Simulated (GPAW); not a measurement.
FePbO3:

```xyz
5
Lattice="3.9475 0.0000 0.0000 0.0000 3.9475 0.0000 0.0000 0.0000 3.9475" Properties=species:S:1:pos:R:3 pbc="T T T"
Pb    0.0000    0.0000    0.0000
Fe    1.9738    1.9738    1.9738
O     0.0000    1.9738    1.9738
O     1.9738    0.0000    1.9738
O     1.9738    1.9738    0.0000
```

Measurements of this composition are mostly on another form, of space group No. 63.

Base run:

* Program: GPAW 26.7.0
* Functional: PBEsol
* Potentials or basis: PAW data sets generated in the run's folder for this functional
* Cutoff: 600 eV
* Basis: pw
* k mesh: 6 × 6 × 6
* Occupations: fermi-dirac, width 0.05 eV
* Spin: collinear spin, ferromagnetic start
* Starting moments: [0.0, 4.0, 0.0, 0.0, 0.0] μB

Its results: band gap on the k mesh none (metal or under the smearing width); pressure -16.0 GPa; net moment 3.84 μB per cell; site moments Pb +0.03; Fe +3.07; O +0.14 μB.

Q: The run is repeated on the same cell with these changes: functional from PBEsol to LDA; potentials or basis from PAW data sets generated in the run's folder for this functional to the program's PAW data sets (release 1.2.1) made for this functional. What comes out?

A: Band gap on the k mesh none (metal or under the smearing width); pressure -22.8 GPa; net moment 3.71 μB per cell; site moments Pb +0.03; Fe +2.92; O +0.14 μB.

Caveats: the cutoff is short for stress and forces, so pressures can be off by a GPa or more; so large a pressure means that the cell lies far from this level's equilibrium, or that cutoff or potentials fall short; a cell with one magnetic atom can't hold antiferromagnetic order, which such compounds often take; semilocal functionals often make such compounds metallic where correlation or magnetic order opens a gap, which also shifts bond lengths.

Wall time of the runs with 5 atoms in the input: PBEsol single point, 79 s; LDA single point, 81 s. They ran on one thread of Arm Neoverse V1. This isn't a like-for-like benchmark. The hosts were shared with other jobs, which can slow a run.
